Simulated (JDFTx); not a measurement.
## NbRu under changes of volume

One of the cells (16.139 Å³/atom); the others are scaled copies at fixed shape and fractional positions:

```
Ru Nb
1.0
     3.18400    0.00000    0.00000
     0.00000    3.18400    0.00000
     0.00000    0.00000    3.18400
Ru Nb
1 1
Direct
  0.50000 0.50000 0.50000
  0.00000 0.00000 0.00000
```

- Program: JDFTx 1.7.0 (patched build)
- Functional: PBEsol
- Potentials or basis: PseudoDojo-SR-PBEsol-0.4.1-standard with smoothed tails
- Cutoff: 1143 eV
- Density cutoff: 9143 eV
- k mesh: 8 × 8 × 8
- Occupations: fermi-dirac, width 0.05 eV
- Spin: no spin polarisation

```csv
volume (Å³/atom),energy over the lowest point (meV/atom),pressure (GPa)
15.171,5.46,5.6
15.494,0.00,0.1
15.817,5.09,-4.9
16.139,19.67,-9.4
16.462,42.76,-13.4
16.785,?,?
17.108,111.00,-20.1
```

**Question.** What does the run at 16.785 Å³/atom give?

**Answer.** Energy over the lowest point 73.47 meV/atom; pressure -16.9 GPa.

Worked out: A Birch-Murnaghan fit of order 3 (a polynomial in V^(-2/3)) to the other rows has its minimum at 15.49 Å³/atom with B0 = V·E''(V) = 252 GPa and B' = 4.3. It gives 73.47 meV/atom at 16.785 Å³/atom, against the run's 73.47, and -dE/dV = -17.0 GPa, against -16.9.

Energies are extrapolated to zero smearing.

Time and hardware: 7 timed runs behind this (PBEsol equation of state; inputs of 2 atoms) took 43 to 50 s of wall time each (median 48 s), on one thread of Intel Xeon 6975P-C (Granite Rapids). Launch command: `jdftx -c 1 -i NbRu.in -o NbRu.out`. The hosts were shared with other jobs, which can slow a run.
